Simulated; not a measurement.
# Cs2O: stress in a strained cell, part 2 of 2

Aim: deform Cs2O (zz strain of +2 %) and compute stress, forces and field gradients with LAPW, PAW and all-electron datasets made for the crystal.

DFT LDA; a database cell (COD). «Crystal datasets» are all-electron PAW datasets made for this crystal. Earlier steps stand in the parts before.

## 5. Datasets made for this crystal

input.yaml

```yaml
crystal:
  lattice:
    - [2.1279991083, 1.228600858, 6.4566]
    - [-2.1279991083, 1.228600858, 6.4566]
    - [0.0, -2.457201716, 6.4566]
  atoms:
    - { symbol: Cs, position: [0.256, 0.256, 0.256] }
    - { symbol: Cs, position: [0.744, 0.744, 0.744] }
    - { symbol: O, position: [0.0, 0.0, 0.0] }
kpoints:
  mp_grid: { grid: [8, 8, 8] }
scf:
  occupations: { method: fermi_dirac, width: 0.03 }
hamiltonian:
  xc: lda
  pseudopotentials: { kind: all_electron, datasets: crystal }
output:
  forces: true
  stress: true
  eigenvalues: true
  efg: { contact_densities: true }
```

Command:

```
dft run input.yaml --threads 1 --pin off --max-ram 4096MiB --backend cpu --events-out ev --progress --plain --runs-dir out
```

The program printed:

```text
basis.fft_grid_basis auto: the FFT boxes are laid along the combinations [[1, 0, -1], [0, 1, -1], [0, 0, 1]] of the cell's own vectors, 4.256, 4.256 and 6.908 Å long. The dense box has 24×24×36 points. Along the cell's own vectors, as sized, it would have 36×36×36, 2.25 times as many. Of the 12 symmetry operations that the crystal satisfies within crystal.symmetry.tolerance (time reversal apart; of a slab, those that keep its plane) the dense box along the cell's own vectors carries 12, and the one as laid loses 8 of those. basis.fft_grid_basis: typed keeps the cell's own vectors: state it where this run's energies or levels are differenced outside the engine with another run's, or held beside a run that keeps those vectors.
hamiltonian.pseudopotentials.datasets: crystal makes datasets for this crystal and solves the spheres of its atoms anew in each pass: cutoff 220.0 eV, the density's 880.0 eV; for an error of 0.50 meV an atom under PBE, 1.5 meV for the cell; an energy difference from a run of another recipe may be off by several times the error for the cell, under r2SCAN by more, where some 0.1 meV an atom stays at smaller errors; O in spheres of 1.376 Å, 6 of its electrons in bands; Cs in spheres of 1.376 Å, 9 of its electrons in bands
Cs: output.efg is read without spin–orbit coupling, which moves field gradients at and beside such atoms by some per cent and up to a factor of two; PAW files take it under magnetization.noncollinear and magnetization.spin_orbit
Engine: dft
Pseudopotentials: kind: all_electron
Pseudopotential: Cs, paw, valence charge 9, recommended cutoff 220 eV (normal), Koelling and Harmon's equation, gaussian nucleus
Pseudopotential: O, paw, valence charge 6, recommended cutoff 220 eV (normal), Koelling and Harmon's equation, gaussian nucleus
Functional definition: SPW92
  exchange = slater_x
  correlation = pw_c
Crystal: 3 atoms, lattice volume = 101.283 Å³
Basis set: ecut = 220 eV, 729 PW (Γ), FFT grids on a1−a3, a2−a3, a3
Bands: 16, of which v1, the nominal top of the filled ones, is band 12 counted from 1 (11 counted from 0)
Symmetry: 12 space group operations
Space group: R-3m (ITA 166), of the structure as read, at distance tolerance 4.7e-5 Å
k-points: 65 of 512
Non-local potential: Cs, projectors of the file, l = 0: 2, l = 1: 1, l = 2: 2, l = 3: 2
Non-local potential: O, projectors of the file, l = 0: 2, l = 1: 2
PAW form: soft (Blöchl's): semilocal exchange-correlation on the pseudo side does not see the compensation charge
PAW one-centre angular grid: Cs, 194 points (default); XC on its mesh's 1853 points in the sphere
PAW one-centre angular grid: O, 110 points (default); XC on its mesh's 2051 points in the sphere
Initial density: superposition of atomic densities (neutral atoms: chi_scale 0, normalization atom)
Initial wavefunctions: pseudopotential atomic-orbital guess
Functional: x = slater, c = lda
iter 1 solved again at ethr=7.32e-2 eV; its pass at ethr=1.00e-1 eV (dr2=1.76e1 eV) is discarded
SCF iter   1: F=—  HF=-425482.382651 eV  |F-HF|=—  |Δ(HF+E_count)|=         —  Δρ=9.49e-2  dr2=1.82e1  ethr=7.32e-2  ⟨swp⟩=2.1  Hψ=5500  notcnv=0
preconditioner: auto → Resta (q_TF=auto, 2.146 Å⁻¹)  ε∞=2.6  [insulator: Δε(μ)=6.037 eV  Ē_g=14.099 eV  σ=0.030 eV  W_gap=1.00  n_scr=22 (ndim 8)  ℏωp=18.1 eV  f_vac=0.000  D(μ)=0.00/eV (n_scr^D=0)  ε∞_Penn≈2.6]
SCF iter   2: F=—  HF=-425478.487855 eV  |F-HF|=—  |Δ(HF+E_count)|=    3.89e0  Δρ=6.53e-2  dr2=3.72e0  ethr=7.32e-2  ⟨swp⟩=4.2  Hψ=2738  notcnv=0  defer=3
SCF iter   3: F=—  HF=-425477.241568 eV  |F-HF|=—  |Δ(HF+E_count)|=    1.25e0  Δρ=2.37e-2  dr2=1.77e0  ethr=1.55e-2  ⟨swp⟩=4.0  Hψ=2617  notcnv=0  defer=1
SCF iter   4: F=—  HF=-425477.396236 eV  |F-HF|=—  |Δ(HF+E_count)|=   1.55e-1  Δρ=5.38e-2  dr2=5.38e0  ethr=7.38e-3  ⟨swp⟩=4.6  Hψ=2990  notcnv=0  defer=4  recentre
SCF iter   5: F=—  HF=-425476.788575 eV  |F-HF|=—  |Δ(HF+E_count)|=   6.08e-1  Δρ=7.19e-3  dr2=1.81e-1  ethr=7.38e-3  ⟨swp⟩=4.0  Hψ=2718  notcnv=0  defer=2
iter 6 solved again at ethr=3.53e-5 eV; its pass at ethr=7.54e-4 eV (dr2=8.48e-3 eV) is discarded
SCF iter   6: F=—  HF=-425476.752086 eV  |F-HF|=—  |Δ(HF+E_count)|=   3.65e-2  Δρ=2.68e-3  dr2=8.83e-3  ethr=3.53e-5  ⟨swp⟩=3.4  Hψ=5078  notcnv=0  defer=23
SCF iter   7: F=—  HF=-425476.750251 eV  |F-HF|=—  |Δ(HF+E_count)|=   1.83e-3  Δρ=4.54e-4  dr2=2.93e-4  ethr=3.53e-5  ⟨swp⟩=3.1  Hψ=2160  notcnv=0  defer=5
SCF iter   8: F=—  HF=-425476.750280 eV  |F-HF|=—  |Δ(HF+E_count)|=   2.95e-5  Δρ=2.17e-4  dr2=7.38e-5  ethr=1.22e-6  ⟨swp⟩=4.1  Hψ=2593  notcnv=0  defer=4
SCF iter   9: F=—  HF=-425476.750292 eV  |F-HF|=—  |Δ(HF+E_count)|=   1.19e-5  Δρ=2.12e-4  dr2=8.99e-5  ethr=3.08e-7  ⟨swp⟩=2.0  Hψ=1831  notcnv=0  defer=2
SCF iter  10: F=—  HF=-425476.750283 eV  |F-HF|=—  |Δ(HF+E_count)|=   9.44e-6  Δρ=1.22e-4  dr2=3.42e-5  ethr=3.08e-7  ⟨swp⟩=2.0  Hψ=1824  notcnv=0  defer=2
SCF iter  11: F=—  HF=-425476.750278 eV  |F-HF|=—  |Δ(HF+E_count)|=   4.73e-6  Δρ=1.42e-5  dr2=4.97e-7  ethr=1.43e-7  ⟨swp⟩=3.0  Hψ=2004  notcnv=0  defer=1
SCF iter  12: F=-425476.750278 eV  HF=-425476.750278 eV  |F-HF|=3.90e-9  |Δ(HF+E_count)|=   8.11e-8  Δρ=4.06e-6  dr2=1.74e-8  ethr=2.07e-9  ⟨swp⟩=4.0  Hψ=2435  notcnv=0  defer=1
SCF 1 converged in 12 iterations: F = -425476.750278 eV  dr2 = 1.74e-8
  Residual-converged pass: ⟨swp⟩=4.6  Hψ=3369  notcnv=0  max |occ|·‖R‖ = 6.4e-6 eV (tolerance 6.5e-6 eV)  dr2=2.02e-8  dr2_onsite=7.60e-9  max |Δocc| = 1.1e-10
SCF converged after 12 iterations
Free energy (F): -425476.750278 eV
Harris-Foulkes:  -425476.750278 eV  (|F-HF|=3.90e-9)
Internal energy: -425476.750278 eV  (E = F + TS)
E sigma→0 (E₀):  -425476.750278 eV
Past the cutoff: the bands carry plane waves up to 1.75 times it, of which those up to 1.5 times it add -0.000282 eV an atom, each by itself; the spheres take 0.000107 eV an atom off the energy for waves past 1.75 times it
By the cutoff:   a pressure is off by up to 0.005 GPa (1.2 times the spheres' own share and the shells' term, over an atom's volume, and 0.004 GPa: a bound that held against runs at twice the plane waves)
Past the cutoffs: a stress includes 0.0003 GPa for waves and charges beyond them, in addition to the slope of what the spheres take
In the spheres:  the bands' charges fall short by 1.6e-7 e at most (sound up to 1e-3)
Fermi energy:    8.634346 eV
--- Per-component energies (eV) ---
  The terms above E_closure are by the made datasets' own strengths, without shells solved beside the bands.
--- Forces (eV/Å), atoms counted from 1 ---
  atom   1  Cs     0.00000000    -0.00000000     0.35469257
  atom   2  Cs     0.00000000     0.00000000    -0.35469257
  atom   3  O      0.00000000     0.00000000    -0.00000000
  max |Σ_I F_I| component: 1.11e-16 eV/Å
--- Stress (GPa, compression-positive) ---
       -2.720482       0.000000      -0.000000
        0.000000      -2.720482       0.000000
       -0.000000       0.000000      -2.087920
  P = ⅓ Tr σ = -2.5096 GPa (-25.096 kbar)
--- PAW observables at the nuclei: V_zz in 10²¹ V/m², potentials from the cell's mean, atoms counted from 1 ---
  atom   1  Cs V_zz =    +7.279223   η = 0.0000   by run symmetry: allowed
            electrostatic potential = -9370.393577 V   contact ρ = 1892916.149605 e/Å³
  atom   2  Cs V_zz =    +7.279223   η = 0.0000   by run symmetry: allowed
            electrostatic potential = -9370.393577 V   contact ρ = 1892916.149605 e/Å³
  atom   3  O  V_zz =    +0.156209   η = 0.0000   by run symmetry: allowed
            electrostatic potential = -622.517659 V   contact ρ = 2127.561514 e/Å³
--- Band table (eV; the first three rows and the last of 65) ---
  k-point 0: bands = ["-13.4064", "-13.0890", "-6.1793", "-0.6581", "0.3413", "0.3413", "0.5680", "0.5680", "0.6877", "7.2301", "7.5840", "7.5840", "9.0323", "11.6443"]
  k-point 1: bands = ["-13.3771", "-13.0840", "-6.1965", "-0.6559", "0.1651", "0.2977", "0.4892", "0.5314", "0.6450", "7.3732", "7.5205", "7.6435", "9.4970", "11.6850"]
  k-point 2: bands = ["-13.3005", "-13.0764", "-6.2436", "-0.6091", "-0.1737", "0.1975", "0.2504", "0.4435", "0.5012", "7.4743", "7.7736", "7.7981", "10.1821", "11.8465"]
  k-point 64: bands = ["-13.3200", "-13.1837", "-6.1648", "-0.1308", "0.0395", "0.4304", "0.4304", "0.4722", "0.4722", "7.1746", "7.6053", "7.6053", "10.4241", "11.0420"]
```

Run time: 14 s. Hardware: 1 thread of Arm Neoverse V2, shared host; peak memory 0.59 GiB.

In short: pressure -2.51 GPa; gap on the k mesh 0.88 eV; largest force 0.355 eV/Å; Vzz Cs1 7.28 (η = 0.00), O3 0.16 (η = 0.00) (10²¹ V/m²).

## 6. Stress and forces compared

Stress (GPa, compression positive):

```
          method     xx     yy     zz    yz    xz    xy
            LAPW  -2.72  -2.72  -2.09  0.00  0.00  0.00
             PAW  -2.73  -2.73  -2.10  0.00  0.00  0.00
crystal datasets  -2.72  -2.72  -2.09  0.00  0.00  0.00
```

Forces (eV/Å):

```
atom  LAPW x  LAPW y  LAPW z  PAW x  PAW y   PAW z  crystal datasets x  crystal datasets y  crystal datasets z
 Cs1   0.000   0.000   0.355  0.000  0.000   0.357               0.000               0.000               0.355
 Cs2   0.000   0.000  -0.355  0.000  0.000  -0.357               0.000               0.000              -0.355
  O3   0.000   0.000   0.000  0.000  0.000   0.000               0.000               0.000               0.000
```

| method | pressure (GPa) | gap on the k mesh (eV) | largest force (eV/Å) | Vzz Cs1 (10²¹ V/m²) | Vzz O3 (10²¹ V/m²) | SCF cycles, by the record's count |
| --- | --- | --- | --- | --- | --- | --- |
| LAPW | -2.51 | 0.88 | 0.355 | – | – | 10 |
| PAW | -2.52 | 0.88 | 0.357 | 7.18 | 0.16 | 8 |
| crystal datasets | -2.51 | 0.88 | 0.355 | 7.28 | 0.16 | 12 |

## 7. What came out

This closing draws on all 2 parts.

| quantity | value |
| --- | --- |
| pressure | LAPW -2.51, PAW -2.52, crystal datasets -2.51 GPa |
| largest shear or deviatoric stress (LAPW) | 0.42 GPa |

The largest part of the stress beyond the pressure is 0.42 GPa in size, in the zz component; the atoms are carried along and not relaxed. No run of the undeformed cell stands beside it, so pressure and stress hold what the given cell had before the change, as far as its symmetry allows. PAW: stress within 0.02 GPa of LAPW, forces within 2 meV/Å. Crystal datasets: stress within 0.01 GPa of LAPW, forces within 1 meV/Å. Spin-orbit coupling is left out, though the cell holds Cs; in elements this heavy it can shift bands and gaps by tenths of an eV.
